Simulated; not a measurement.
Calculated with an electronic-structure code: CrF₃, settings compared

Input:

```yaml
crystal:
  lattice:
    - [4.866357, 0.0, 0.0]
    - [-2.433179, 1.404798, 4.369802]
    - [2.433179, -4.214395, 0.0]
  atoms:
    - { symbol: Cr, position: [0.0, 0.0, 0.0], spin: 2.3 }
    - { symbol: Cr, position: [0.5, 0.5, 0.5], spin: -2.3 }
    - { symbol: F, position: [0.8771, 0.75, 0.25] }
    - { symbol: F, position: [0.25, 0.75, 0.6229] }
    - { symbol: F, position: [0.6229, 0.75, 0.8771] }
    - { symbol: F, position: [0.1229, 0.25, 0.75] }
    - { symbol: F, position: [0.75, 0.25, 0.3771] }
    - { symbol: F, position: [0.3771, 0.25, 0.1229] }
kpoints:
  mp_grid: { grid: [5, 5, 5], shift: [0, 0, 0] }
magnetization:
  spin_polarized: true
scf:
  occupations: { method: fermi_dirac }
hamiltonian:
  pseudopotentials: { kind: paw }
  xc: r2scan
  hubbard:
    projectors: all-electron-ortho-atomic
    sites: [{ species: Cr, l: d, u_eff: 2.56 }]
    double_counting: amf
basis:
  ecutwfc: 500
output:
  forces: true
  stress: true
  eigenvalues: true
```

Run with:

```bash
dft run input.yaml --threads 1 --pin off --max-ram 2560MiB --backend cpu --events-out ev --progress --plain --runs-dir out
```

Origin of the cell: a database entry, scaled a little.

The smearing width isn't typed, so it takes its default of 0.1 eV.

Output of this run (shortened):

```
Warning: crystal.lattice misses the space group found at crystal.symmetry.tolerance 1.0e-5 in a digit that the deck types, which is why this is a warning: making the lattice exact moves one o […]
Cr: projections on atomic orbitals take those of the free atom [Ne] 3s2 3p6 3d5 4s1, of charge +0.00 (hamiltonian.pseudopotentials.projection_atoms); the dataset's partial waves leave at most […]
F: projections on atomic orbitals take those of the free atom [He] 2s2 2p5, of charge +0.00 (hamiltonian.pseudopotentials.projection_atoms); the dataset's partial waves leave at most 1.6e-8 o […]
Pseudopotentials: kind: paw
Pseudopotential: Cr, paw, valence charge 14, recommended cutoff 500 eV (meta_gga), Cr.paw
Pseudopotential: F, paw, valence charge 7, recommended cutoff 500 eV (meta_gga), F.paw
Functional definition: r2SCAN
  exchange = r2scan_x(k0 = k0, k1 = k1, a1 = a1)
  correlation = r2scan_c
Crystal: 8 atoms, lattice volume = 89.619 Å³
Basis set: ecut = 500 eV, 2271 PW (Γ), exchange–correlation on 144×160×144 points (64 copies of the dense FFT grid, shifted against one another)
[… 13 lines left out …]
Starting moments: Σ|m| = 4.6 μB on 2 of 8 sites
Starting magnetic order: altermagnet, g-wave, bulk spin-momentum locking; spin-degenerate planes through Γ normal to [0 0 1], [1 0 -1], [1 0 0] of the run's lattice
Functional: x = r2scan, c = r2scan; τ floored in thin density (d = 2e-4 eV/Å³)
SCF iter   1: F=—  HF=-11630.283109 eV  Δρ=8.31e-2  dr2=1.81e1  dr2_τ=9.91e-2  dr2_m=9.25e-1  M=0.000 μB ∫|m|=5.704 μB  defer=2
SCF iter   2: F=—  HF=-11629.591208 eV  Δρ=2.56e-2  dr2=6.85e-1  dr2_τ=6.97e-2  dr2_m=1.68e-1  M=0.000 μB ∫|m|=5.823 μB  defer=78  κ⁻¹=1.0e0(r=1)
SCF iter   3: F=—  HF=-11631.094593 eV  Δρ=1.61e-2  dr2=3.68e-1  dr2_τ=1.51e-2  dr2_m=1.17e-2  M=0.000 μB ∫|m|=5.787 μB  defer=80  κ⁻¹=3.4e-3(r=2)
SCF iter   4: F=—  HF=-11632.326167 eV  Δρ=5.16e-3  dr2=3.65e-2  dr2_τ=1.87e-3  dr2_m=6.02e-4  M=0.000 μB ∫|m|=5.752 μB  defer=80
SCF iter   5: F=—  HF=-11632.707891 eV  Δρ=3.74e-3  dr2=2.47e-2  dr2_τ=7.66e-4  dr2_m=1.01e-3  M=0.000 μB ∫|m|=5.728 μB  defer=80  κ⁻¹=1.0e0(r=1)
[… 5 lines left out …]
SCF iter  11: F=—  HF=-11633.119353 eV  Δρ=5.02e-5  dr2=2.08e-6  dr2_τ=1.59e-7  dr2_m=9.11e-7  M=0.000 μB ∫|m|=5.630 μB  defer=86  κ⁻¹=3.2e-6(r=7)
SCF iter  12: F=—  HF=-11633.119355 eV  Δρ=3.42e-5  dr2=6.47e-7  dr2_τ=5.13e-8  dr2_m=4.99e-7  M=0.000 μB ∫|m|=5.630 μB  defer=86  κ⁻¹=5.9e-7(r=8)
SCF iter  13: F=—  HF=-11633.119358 eV  Δρ=2.09e-5  dr2=3.14e-7  dr2_τ=1.63e-8  dr2_m=1.79e-7  M=-0.000 μB ∫|m|=5.630 μB  defer=86  κ⁻¹=1.1e-6(r=8)
SCF iter  14: F=—  HF=-11633.119359 eV  Δρ=1.01e-5  dr2=6.29e-8  dr2_τ=3.95e-9  dr2_m=2.94e-8  M=0.000 μB ∫|m|=5.630 μB  κ⁻¹=1.3e-7(r=8)
SCF iter  15: F=-11633.119360 eV  HF=-11633.119360 eV  Δρ=3.84e-6  dr2=1.66e-8  dr2_τ=5.48e-10  dr2_m=5.44e-9  M=-0.000 μB ∫|m|=5.630 μB
SCF 1 converged in 15 iterations: F = -11633.119360 eV  dr2 = 1.66e-8
this state was not tested for a lower state beside it, because the mixer in use, unlike msr1, does not test its closes by its own steps (another_mixer; see scf.mixing.algorithm and scf.lower_state_search)
SCF converged after 15 iterations
Magnetization: -0.0000 μB (35.0000 up, 35.0000 down)
Absolute magnetization: 5.6227 μB (∫|ρ↑−ρ↓|, with the PAW one-centre terms)
Spin contamination: 2.9638 ħ² per cell (⟨S²⟩ above its minimum at these occupations)
Per-site moments (μB) at R_I (Å): [(2.277747, 0.777151), (-2.277747, 0.777151), (-1.455e-8, 0.777151), (-1.455e-8, 0.777151), (-1.455e-8, 0.777151), (-1.455e-8, 0.777151), (-1.455e-8, 0.777151), (-1.455e-8, 0.777151)]
Free energy (F): -11633.119360 eV
Harris-Foulkes:  -11633.119360 eV  (|F-HF|=3.25e-8)
Internal energy: -11633.119360 eV  (E = F + TS)
E sigma→0 (E₀):  -11633.119360 eV
Fermi energy:    6.571711 eV
--- Per-component energies (eV) ---
  E_band       = -925.896292
  E_kinetic    = 1926.857351
  E_local      = -7420.488328  (includes V_loc(G=0)·N_el)
  E_nonlocal   = 598.469491
  E_hartree    = 2947.097800
  E_xc         = -746.972380
  E_vxc        = -1089.701975  (∫ρ·V_xc dr)
  E_hubbard    = -1.860143  (on-site DFT+U / exact-exchange correction)
  E_vhub       = -3.720254  (the Hubbard potential's part of the band-sum identity)
  E_paw        = -3624.479030  (= ΣΔE_a)
  E_vpaw       = -906.291796  (= ΣTr[D̂ρ^β])
  E_aug_tail   = 0.006783  (compensation charges beyond the density's cutoff)
  E_vtau       = 74.774793  (kinetic-family band-sum trace: ∫τ·v_τ [+ j·A + Jᵃ·Aᵃ] dr)
  E_ewald      = -5311.017901
[… 10 lines left out …]
  atom   5  F     -0.136313    -0.236100    -0.000001
  atom   6  F     -0.272626     0.000001     0.000001
  atom   7  F      0.136312    -0.236101     0.000001
  atom   8  F      0.136313     0.236100     0.000001
  max |Σ_I F_I| component: 1.45e-18 eV/Å
--- Stress (GPa, compression-positive) ---
        6.447919       0.000000      -0.000000
       -0.000000       6.447919      -0.000000
       -0.000000      -0.000000       6.606538
  P = ⅓ Tr σ = 6.5008 GPa (65.008 kbar)
Occupation matrices written to <dir>
```

The same input was run again with these changes:

1. `scf.occupations.method` fermi_dirac → tetrahedron_uncorrected; `hamiltonian.hubbard` { projectors: all-electron-ortho-atomic, sites: [{ species: Cr, l: d, u_eff: 2.56 }], double_counting: amf } → { sites: [{ species: Cr, l: d, u_eff: 8.0 }], double_counting: fll }
2. `scf.mixing.algorithm` default → anderson; `scf.mixing.beta` default → 0.7; `scf.mixing.ndim` default → 8
3. `scf.occupations.width` default → 0.025; `scf.mixing.algorithm` default → msr1; `scf.mixing.beta` default → 0.05
4. `scf.occupations.width` default → 0.05; `scf.algorithm` default → direct_min; `hamiltonian.hubbard` { projectors: all-electron-ortho-atomic, sites: [{ species: Cr, l: d, u_eff: 2.56 }], double_counting: amf } → { sites: [{ species: Cr, l: d, u_eff: 1.0 }], double_counting: amf }

| run | end | SCF iterations | P (GPa) | max force component (eV/Å) | moment (μB) | ΔE(σ→0) (meV/atom) |
| --- | --- | --- | --- | --- | --- | --- |
| base | converged | 15 | 6.50 | 0.273 | 0.00 | 0 |
| 1 | converged | 25 | 12.21 | 0.556 | 0.00 | – |
| 2 | converged | 12 | 6.50 | 0.273 | 0.00 | 0.00 |
| 3 | converged | 16 | 6.50 | 0.273 | 0.00 | 0.00 |
| 4 | converged | 12 | 6.10 | 0.252 | 0.00 | – |

Energies are compared only where functional, datasets, charge and starting cell are the same.

Caveats of the base run: one start, so the magnetic state may not be the lowest.

The base run took 54 s on 1 thread of Arm Neoverse V1, with other jobs on the host, peak memory 0.77 GiB, from the program's own first density.
